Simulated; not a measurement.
**Y2Be2SiO7: gradients before and after relaxing the atoms**

Start: an entry of the Crystallography Open Database (COD), taken as it stands.

Space group P-42_1m (No. 113); a = 7.2810, c = 4.7550 Å.

```
site  Wyckoff  site symmetry       x       y       z
   Y       4e            ..m  0.8407  0.3407  0.5072
  Be       4e            ..m  0.6372  0.1372  0.9616
  Si       2a           -4..  0.0000  0.0000  0.0000
 O11       4e            ..m  0.6416  0.1416  0.2928
 O15       8f              1  0.9183  0.8379  0.2005
 O23       2c           2.mm  0.0000  0.5000  0.1824
```

One atom of each set is listed.

Method: Kohn–Sham DFT, PBE, plane waves and PAW, scalar-relativistic, 420 eV cutoff, Γ-centred 3×3×5 k-points, Fermi–Dirac smearing 0.02 eV.

The largest force at the start is 0.29 eV/Å. Relaxing the ions at fixed cell moves them by 0.011 Å at most (atom 8, Be) and 0.007 Å rms.

| site | moved (Å) | first shell before | first shell after | V_zz before (10²¹ V/m²) | η before |
| --- | --- | --- | --- | --- | --- |
| Y | 0.005 | 8 O at 2.25–2.63 Å | 8 O at 2.25–2.62 Å | -12.29 | 0.15 |
| Be | 0.011 | 4 O at 1.57–1.70 Å | 4 O at 1.56–1.69 Å | -0.46 | 0.60 |
| Si | 0.000 | 4 O at 1.63 Å | 4 O at 1.64 Å | 0.12 | 0.00 |
| O11 | 0.006 | 1 Be at 1.58 Å | 1 Be at 1.58 Å | 1.28 | 0.30 |
| O15 | 0.008 | 1 Si at 1.63 Å, 1 Be at 1.70 Å, angle 116° | 1 Si at 1.64 Å, 1 Be at 1.69 Å, angle 116° | 4.08 | 0.34 |
| O23 | 0.002 | 2 Be at 1.57 Å, angle 128° | 2 Be at 1.56 Å, angle 129° | -0.68 | 0.76 |

Question: How do the gradients change?

Answer: 

| site | V_zz after | η after | change of V_zz |
| --- | --- | --- | --- |
| Y | -12.15 | 0.14 | +0.14 |
| Be | -0.43 | 0.62 | +0.03 |
| Si | 0.10 | 0.00 | -0.02 |
| O11 | 1.34 | 0.29 | +0.06 |
| O15 | 4.26 | 0.31 | +0.18 |
| O23 | -0.67 | 0.68 | +0.01 |

The largest change of V_zz is on O15, from 4.08 to 4.26. In per cent, |V_zz| changes by -1 on Y, -1 to +4 on O (all sites that start above 0.5).

Without spin–orbit coupling (the program notes it for Y) the gradients can shift by some per cent, and by up to a factor of two, as the program warns.

Run times: of two timed runs behind this (inputs of 24 atoms), the shorter took 16 s of wall time and the longer 41 s, on one thread of Intel Xeon 6975P-C (Granite Rapids). Launch command: `dft run input.yaml --threads 1 --pin off --max-ram 2560MiB --backend cpu --events-out ev --progress --plain --runs-dir out`. The hosts were shared, so the times are rough. The program was a development build.
